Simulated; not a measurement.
# LiF: energy and pressure over a range of volumes

One table from this session's results is given with a row withheld; the runs are named, their logs left out.

Program: an electronic-structure code. Level of theory: DFT PBE, scalar-relativistic. These are calculated values, not measurements.

### The structure to begin with

The structure is cubic, space group Fm-3m (No. 225). The conventional cell has a = 4.028 Å, b = 4.028 Å, c = 4.028 Å, α = 90.00°, β = 90.00°, γ = 90.00°. Li (site symmetry m-3m) is surrounded by 6 F at 2.01 Å. Around F (site symmetry m-3m) lie 6 Li at 2.01 Å.

Coordinates:

```cif
data_structure
_symmetry_space_group_name_H-M 'P 1'
_symmetry_Int_Tables_number 1
_cell_length_a 2.8482
_cell_length_b 2.8482
_cell_length_c 2.8482
_cell_angle_alpha 60.000
_cell_angle_beta 60.000
_cell_angle_gamma 60.000
_cell_volume 16.34
loop_
_atom_site_label
_atom_site_type_symbol
_atom_site_fract_x
_atom_site_fract_y
_atom_site_fract_z
_atom_site_occupancy
Li1 Li 0.00000 0.00000 0.00000 1
F1 F 0.50000 0.50000 0.50000 1
```

Structure: COD 1010990, as refined from experiment and not relaxed.

Atoms are numbered in the order of the input: Li1, F2.

The first run:

input.yaml reads:

```yaml
crystal:
  lattice:
    - [0.0, 1.979857811, 1.979857811]
    - [1.979857811, 0.0, 1.979857811]
    - [1.979857811, 1.979857811, 0.0]
  atoms:
    - { symbol: Li, position: [0.0, 0.0, 0.0] }
    - { symbol: F, position: [0.5, 0.5, 0.5] }
kpoints:
  mp_grid: { grid: [10, 10, 10] }
scf:
  occupations: { method: fermi_dirac, width: 0.03 }
hamiltonian:
  xc: pbe
  pseudopotentials: { kind: all_electron, lapw: { basis_error: 0.001 } }
output:
  forces: true
  stress: true
  eigenvalues: true
```

Started as:

```sh
dft run input.yaml --threads 1 --pin off --max-ram 2048MiB --backend cpu --events-out ev --progress --plain --runs-dir out
```

Among the steps run: Volume × 0.95, LAPW; Volume × 0.95, PAW; Volume × 0.95, crystal datasets; Volume × 0.975, LAPW; Volume × 0.975, PAW; Volume × 1.025, LAPW; Volume × 1.025, PAW; Volume × 1.05, LAPW; Volume × 1.05, PAW; Volume × 1.05, crystal datasets.

One of the session's tables, all rows but one given; the rest of the session is left out.

It belongs to the step «Fits». 

| method | volume (Å³/atom) | pressure (GPa) | gap on the k mesh (eV) |
| --- | --- | --- | --- |
| LAPW | 7.761 | 6.30 | 9.54 |
| LAPW | 7.965 | 4.02 | 9.30 |
| LAPW | 8.169 | 2.02 | 9.07 |
| LAPW | 8.373 | 0.25 | 8.85 |
| LAPW | 8.578 | -1.31 | 8.65 |
| PAW | 7.761 | 6.43 | 9.56 |
| PAW | 7.965 | 4.14 | 9.32 |
| PAW | 8.169 | 2.12 | 9.09 |
| PAW | 8.373 | 0.33 | 8.87 |
| PAW | 8.578 | -1.24 | 8.67 |
| crystal datasets | 7.761 | ? | ? |
| crystal datasets | 8.169 | 2.01 | – |
| crystal datasets | 8.578 | -1.31 | 8.65 |

**Question.** Estimate the row for crystal datasets, 7.761.

**Answer.** pressure (GPa): 6.29; gap on the k mesh (eV): 9.54. In the column «pressure (GPa)» it lies between PAW, 7.965 (4.14) and LAPW, 7.761 (6.30).

Caveats from the session: Warnings in the runs' records: crystal datasets made, band levels unverified.

Timing: 13 timed runs behind this (inputs of 2 atoms) took 1.2 to 7.1 s of wall time each (median 2.6 s), on one thread of Intel Xeon Platinum 8488C (Sapphire Rapids), where recorded. Some hosts were shared with other jobs. The program was a development build.
